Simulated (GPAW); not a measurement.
# BAs (F-43m) in GPAW: settings compared

One crystal, BAs, is run at these levels: PBE+D3(BJ), RPBE+D3(BJ); tasks: equation of state.

All numbers are computed with GPAW 26.7.0; they aren't measurements. Logs are shortened: lines on timing, memory, paths and dates and some standing lists are left out, and cuts for length are marked. The log counts tension as positive stress, the text compression.

**Measured values to compare with.**

“Basic Physical Properties of Cubic Boron Arsenide”, 2019, arxiv:1911.11281 quotes, for a bulk crystal of BAs: bulk modulus 148 GPa.

How close the calculation comes is told below.

## 1. The structure

It takes space group F-43m (No. 216, cubic). Conventional cell: a = 4.777 Å, b = 4.777 Å, c = 4.777 Å, α = 90.00°, β = 90.00°, γ = 90.00°. Around As (site symmetry -43m) lie 4 B at 2.07 Å. B (site symmetry -43m) is surrounded by 4 As at 2.07 Å.

## 2. Equation of state, PBE+D3(BJ)

Contents of run.py:

```python
from ase import Atoms
from ase.calculators.mixing import SumCalculator
from ase.eos import EquationOfState
from ase.io import Trajectory
from ase.units import GPa
from dftd3.ase import DFTD3
from gpaw import GPAW, PW

atoms = Atoms(['As', 'B'],
              cell=[[0.0, 2.3885, 2.3885],
                    [2.3885, 0.0, 2.3885],
                    [2.3885, 2.3885, 0.0]],
              scaled_positions=[[0.75, 0.75, 0.75],
                                [0.0, 0.0, 0.0]],
              pbc=True)

traj = Trajectory('eos.traj', 'w')
volumes, energies = [], []
for x in [0.94, 0.96, 0.98, 1.0, 1.02, 1.04, 1.06]:
    a = atoms.copy()
    a.set_cell(atoms.cell * x**(1 / 3), scale_atoms=True)
    calc = GPAW(mode=PW(800),
                xc='PBE',
                kpts={'size': (8, 8, 8), 'gamma': True},
                occupations={'name': 'fermi-dirac', 'width': 0.05},
                nbands=11,
                convergence={'density': 1e-05, 'energy': 1e-05},
                maxiter=150,
                txt=f'eos-{x:.2f}.txt')
    a.calc = SumCalculator([calc, DFTD3(method='pbe', damping='d3bj')])
    energies.append(a.get_potential_energy())
    volumes.append(a.get_volume())
    p = -a.get_stress()[:3].mean() / GPa
    calc.write(f'eos-{x:.2f}.gpw')
    traj.write(a)
    print(f'{x:.2f} {volumes[-1]:10.4f} A^3 {energies[-1]:14.6f} eV {p:9.3f} GPa', flush=True)

v0, e0, B = EquationOfState(volumes, energies, eos='birchmurnaghan').fit()
print(f'V0 = {v0:.4f} A^3, E0 = {e0:.6f} eV, B0 = {B / GPa:.2f} GPa')
```

Potentials or basis: GPAW PAW data sets (gpaw-data 1.2.1), pw.

Started as:

```console
OMP_NUM_THREADS=1 python run.py
```

The program printed:

```text
__  _  _
 | _ |_)|_||  |
 |__||  | ||/\| - 26.7.0

Input parameters:
  mode=PW(ecut=800.0),
  convergence={'density': 1e-05, 'energy': 1e-05},
  kpts=MonkhorstPack(size=(8, 8, 8), gamma=True),
  maxiter=150,
  nbands=11,
  occupations=Occupations(name='fermi-dirac', width=0.05),
  xc=XC(name='PBE')

Diagonalizing LCAO Hamiltonian
Converting LCAO to pw mode

                  As

       B

Atoms  # Å, Bohr magnetons
|   | symbol |        x |        y |        z |    initial magnetic moments |
|---|--------|----------|----------|----------|-----------------------------|
| 0 |     As | 3.509612 | 3.509612 | 3.509612 | ( 0.0000,  0.0000,  0.0000) |
| 1 |      B | 0.000000 | 0.000000 | 0.000000 | ( 0.0000,  0.0000,  0.0000) |

Unit cell  # Å
| periodic |        x |        y |        z |  lengths |    angles |
|----------|----------|----------|----------|----------|-----------|
|      yes | 0.000000 | 2.339741 | 2.339741 | 3.308894 | 60.000000 |
|      yes | 2.339741 | 0.000000 | 2.339741 | 3.308894 | 60.000000 |
|      yes | 2.339741 | 2.339741 | 0.000000 | 3.308894 | 60.000000 |

Number of symmetries: 24
Symmetry operations  # r_c * U_cc + t_c -> r_c
|    | kind |            matrix            |
|----|------|------------------------------|
|  0 |  E   |  1, 0, 0,  0, 1, 0,  0, 0, 1 |
|  1 |  σ   |  1, 0, 0,  0, 0, 1,  0, 1, 0 |
|  2 |  σ   |  1, 0,-1,  0, 1,-1,  0, 0,-1 |
|  3 |  C3  |  1, 0,-1,  0, 0,-1,  0, 1,-1 |
|  4 |  C3  |  1,-1, 0,  0,-1, 1,  0,-1, 0 |
|  5 |  σ   |  1,-1, 0,  0,-1, 0,  0,-1, 1 |
|  6 |  σ   |  0, 1, 0,  1, 0, 0,  0, 0, 1 |
|  7 |  C3  |  0, 1, 0,  0, 0, 1,  1, 0, 0 |
|  8 |  C2  |  0, 1,-1,  1, 0,-1,  0, 0,-1 |
|  9 |  S4  |  0, 1,-1,  0, 0,-1,  1, 0,-1 |
| 10 |  C3  |  0, 0, 1,  1, 0, 0,  0, 1, 0 |
| 11 |  σ   |  0, 0, 1,  0, 1, 0,  1, 0, 0 |
| 12 |  S4  |  0, 0,-1,  1, 0,-1,  0, 1,-1 |
| 13 |  C3  |  0, 0,-1,  0, 1,-1,  1, 0,-1 |
| 14 |  S4  |  0,-1, 1,  1,-1, 0,  0,-1, 0 |
| 15 |  C2  |  0,-1, 1,  0,-1, 0,  1,-1, 0 |
| 16 |  C3  |  0,-1, 0,  1,-1, 0,  0,-1, 1 |
| 17 |  S4  |  0,-1, 0,  0,-1, 1,  1,-1, 0 |
| 18 |  S4  | -1, 1, 0, -1, 0, 1, -1, 0, 0 |
| 19 |  C3  | -1, 1, 0, -1, 0, 0, -1, 0, 1 |
| 20 |  C3  | -1, 0, 1, -1, 1, 0, -1, 0, 0 |
| 21 |  S4  | -1, 0, 1, -1, 0, 0, -1, 1, 0 |
| 22 |  σ   | -1, 0, 0, -1, 1, 0, -1, 0, 1 |
| 23 |  C2  | -1, 0, 0, -1, 0, 1, -1, 1, 0 |

BZ-sampling:
  Number of BZ points: 512
  Number of IBZ points: 29

  Monkhorst-Pack size: [8, 8, 8]
  Monkhorst-Pack shift: [0.0625, 0.0625, 0.0625]

K-points  # in reciprocal-cell coordinates
|     |                                coordinates |     weight |
|-----|--------------------------------------------|------------|
|   0 | (  0.00000000,   0.00000000,   0.00000000) | 0.00195312 |
|   1 | (  0.12500000,   0.12500000,   0.00000000) | 0.01171875 |
|   2 | (  0.12500000,   0.12500000,   0.12500000) | 0.01562500 |
|   3 | (  0.25000000,   0.12500000,   0.12500000) | 0.02343750 |
|   4 | (  0.25000000,   0.25000000,   0.00000000) | 0.01171875 |
|   5 | (  0.25000000,   0.25000000,   0.12500000) | 0.04687500 |
|   6 | (  0.25000000,   0.25000000,   0.25000000) | 0.01562500 |
|   7 | (  0.37500000,   0.25000000,  -0.37500000) | 0.04687500 |
|   8 | (  0.37500000,   0.25000000,   0.12500000) | 0.04687500 |
|   9 | (  0.37500000,   0.25000000,   0.25000000) | 0.04687500 |
| ... |                                            |            |
|  28 | (  0.50000000,   0.50000000,   0.50000000) | 0.00781250 |

Plane wave coefficients: 1363
Cutoff: 800.0 eV

Spin-components: 1 (collinear spins)
Bands:           11
Projectors:      10
Spin-degeneracy: 2
Datatype:        complex128

Parallelization:
  kpt:    1
  domain: 1
  band:   1

Density:
  Valence electrons: 8.0
  Components: 1
  Grid points: [24 24 24]
  Charge: 0.0  # |e|

Potential:
  Grid points: [24 24 24]

species:
  As:
    name:    Arsenic
    Z:       33.0
    valence: 5
    core:    28
    charge:  0.0  # [|e|]
    compensation charges:
      type: gauss
      rc: 0.33  # [Å]
      lmax: 2
    cutoffs:
      filter: 1.87  # [Å]
      core: 2.96  # [Å]
    projectors
    | kind |    occ | energy [eV] | rcut [Å] |
    |------|--------|-------------|----------|
    |   4s |  2.000 |     -14.487 |    1.058 |
    |   4p |  3.000 |      -5.196 |    1.058 |
    |    s |        |      12.725 |    1.058 |
    |    p |        |      22.016 |    1.058 |
    |    d |        |       0.000 |    1.058 |

    Using partial waves for As as LCAO basis

  B:
    name:    Boron
    Z:       5.0
    valence: 3
    core:    2
    charge:  0.0  # [|e|]
    compensation charges:
      type: gauss
      rc: 0.20  # [Å]
      lmax: 2
    cutoffs:
      filter: 1.14  # [Å]
      core: 1.38  # [Å]
    projectors
    | kind |    occ | energy [eV] | rcut [Å] |
    |------|--------|-------------|----------|
    |   2s |  2.000 |      -9.443 |    0.635 |
    |   2p |  1.000 |      -3.606 |    0.635 |
    |    s |        |      17.768 |    0.635 |
    |    p |        |      23.605 |    0.635 |
    |    d |        |       0.000 |    0.635 |

    Using partial waves for B as LCAO basis

Reference energy: -62172.463167  # eV

eigensolver:
  PPCG
  Converge bands: occupied
  niter=2

density mixing:
  MSR1-Mixer
  Pratt-step length: 0.05
  Maximum mixing coefficient: 0.75
  Old densities: 10
  SVD Regularization: 0.005
  Good broyden scale: 1.0
  Trust region scale: 1.0
  Backstep threshold: 4.0
  History deletion threshold: 6.0
  Fourier metric: weight=20.0, sigma=0.015

occupation numbers:
  Fermi-Dirac:
    width: 0.0500  # eV

poisson solver:
  ecut: 6400.0  # eV

xc functional:
  name: PBE with 2 nearest neighbor stencil

convergence criteria:
- Maximum integral of absolute [dens]ity change: 1e-05 electrons / valence electron
- Maximum [total energy] change in last 3 cyles: 1e-05 eV / valence electron
- Maximum integral of absolute [eigenst]ate change: 4e-08 eV^2 / valence electron
maximum number of iterations: 150

SCF iterations
|iter     | |      energy | eigst |  dens |
|---------|-|-------------|-------|-------|
|iter:   1| |  -12.011497 | -0.25 |       |
|iter:   2| |  -11.873335 | -2.31 | -0.70 |
|iter:   3| |  -11.321691 | -1.61 | -0.74 |
|iter:   4| |  -11.318465 | -3.05 | -1.44 |
|iter:   5| |  -11.319100 | -3.93 | -1.88 |
|iter:   6| |  -11.319145 | -5.60 | -2.62 |
|iter:   7| |  -11.319145c| -7.45c| -3.63 |
|iter:   8| |  -11.319145c| -8.70c| -4.14 |
|iter:   9| |  -11.319145c| -9.52c| -5.40c|

Converged in 9 steps
Energy contributions relative to reference atoms: (reference = -62172.463167)

Energy contributions:
  Kinetic:          27.320518
  Coulomb:         -23.582155
  Zero:             -0.007383
  External:          0.000000
  Xc:              -15.050126
  Entropy:          -0.000000
  Spinorbit:         0.000000
  ----------------------------
  Free energy:     -11.319145
  Extrapolated:    -11.319145

dipole moment: (-3.033685, -3.033685, -3.033685)  # |e|*Ang

Fermi level: 9.344
Eigenvalues  # (at kpt = [0.000, 0.000, 0.000])
| band index |      eig [eV] | occ [0-2] |
|------------|---------------|-----------|
|          0 |        -7.179 |     2.000 |
|          1 |         8.794 |     2.000 |
|          2 |         8.794 |     2.000 |
|          3 |         8.794 |     2.000 |
|          4 |        12.170 |     0.000 |
|          5 |        12.170 |     0.000 |
|          6 |        12.170 |     0.000 |
|          7 |        14.327 |     0.000 |
|          8 |        18.762 |     0.000 |
|          9 |        22.145 |     0.000 |
|         10 |        22.148 |     0.000 |

Gap: 1.135 eV
Transition (v -> c):
  (s=0, k=0, n=3, [0.00, 0.00, 0.00]) -> (s=0, k=12, n=4, [0.38, 0.38, 0.00])
Direct/indirect transitions are different
Direct gap: 3.376 eV
Transition at: (s=0, k=0, n=3, [0.00, 0.00, 0.00])

Stress tensor  # eV/Ang^3
|         x |         y |         z |
|-----------|-----------|-----------|
| -0.084362 | -0.000000 |  0.000000 |
| -0.000000 | -0.084362 |  0.000000 |
|  0.000000 |  0.000000 | -0.084362 |

# Writing to eos-0.94.gpw (mode='')
```

Wall time 75 s (1 thread of Arm Neoverse V1, shared host); peak memory 0.22 GiB.

What came out:

- Equilibrium volume: 13.58 Å³/atom
- Bulk modulus: 140 GPa
- Pressure derivative of the bulk modulus: 4.2

Energy against volume, from the lowest point:
| volume (Å³/atom) | energy (meV/atom) |
| --- | --- |
| 12.809 | 21.08 |
| 13.081 | 8.45 |
| 13.354 | 1.61 |
| 13.626 | 0.00 |
| 13.899 | 3.08 |
| 14.171 | 10.41 |
| 14.444 | 21.54 |

## 3. Equation of state, RPBE+D3(BJ)

Edit run.py of step 2 so:

```diff
@@ -22,3 +22,3 @@
     calc = GPAW(mode=PW(800),
-                xc='PBE',
+                xc='RPBE',
                 kpts={'size': (8, 8, 8), 'gamma': True},
@@ -29,3 +29,3 @@
                 txt=f'eos-{x:.2f}.txt')
-    a.calc = SumCalculator([calc, DFTD3(method='pbe', damping='d3bj')])
+    a.calc = SumCalculator([calc, DFTD3(method='rpbe', damping='d3bj')])
     energies.append(a.get_potential_energy())
```

Potentials or basis: the program's PAW data sets (release 1.2.1) made for this functional, pw.

Started as:

```console
OMP_NUM_THREADS=1 python run.py
```

It took 76 s on 1 thread of Arm Neoverse V1, shared host; peak memory 0.22 GiB.

Results (log left out):

```yaml
Equilibrium_volume: "12.40 Å³/atom (rough: see the caveat)"
Bulk_modulus: 166 GPa (rough)
```

Energy against volume, from the lowest point:
| volume (Å³/atom) | energy (meV/atom) |
| --- | --- |
| 12.809 | 0.00 |
| 13.081 | 11.04 |
| 13.354 | 26.62 |
| 13.626 | 46.23 |
| 13.899 | 69.41 |
| 14.171 | 95.74 |
| 14.444 | 124.83 |

Caveat: the minimum lies near or beyond the end of the volumes run.

## 4. Against experiment

Step 2. A measured bulk modulus of BAs is 148 GPa (quoted in “Basic Physical Properties of Cubic Boron Arsenide”, 2019, arxiv:1911.11281); the calculated 140 GPa misses it by -5.4 %. The fit is for a static lattice scaled at fixed shape and fixed fractional positions.
